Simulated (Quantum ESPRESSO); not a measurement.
A run of Quantum ESPRESSO 7.5:

The input pw.in:

```
&CONTROL
  calculation = 'scf'
  prefix = 'pwscf'
  outdir = './tmp'
  pseudo_dir = './pseudo'
  tprnfor = .true.
  tstress = .true.
  disk_io = 'nowf'
/
&SYSTEM
  ibrav = 0
  nat = 3
  ntyp = 2
  ecutwfc = 84
  nbnd = 25
  input_dft = 'pbe'
  occupations = 'smearing'
  smearing = 'fd'
  degauss = 0.00367493
  nspin = 2
  starting_magnetization(1) = 0.0833
  starting_magnetization(2) = 0
  tot_magnetization = 2
/
&ELECTRONS
  conv_thr = 6d-10
  electron_maxstep = 120
  mixing_beta = 0.3
/
ATOMIC_SPECIES
Ti    47.8670 Ti.upf
O     15.9990 O.upf
CELL_PARAMETERS angstrom
   2.9194000000    0.0000000000    0.0000000000
  -1.4597000000    2.5282745638    0.0000000000
   0.0000000000    0.0000000000    4.7130000000
ATOMIC_POSITIONS crystal
Ti     0.3333333333    0.6666666667    0.7212600000
Ti     0.6666666667    0.3333333333    0.2787400000
O      0.0000000000    0.0000000000    0.0000000000
K_POINTS automatic
4 4 2 0 0 0
```

Potentials or basis: PseudoDojo 0.4.1 SR LDA standard.

Run with:

```sh
$ OMP_NUM_THREADS=2 pw.x -in pw.in > pw.out
```

Hardware: 2 threads of Arm Neoverse V1, with other jobs on the host.

**Question.** Estimate the wall time of this run.

**Answer.** It took 43 s on 2 threads of Arm Neoverse V1 (shared host), peak memory 0.08 GiB. Counts: scf iterations 13, bands 25, k points 8, g dense 24393.
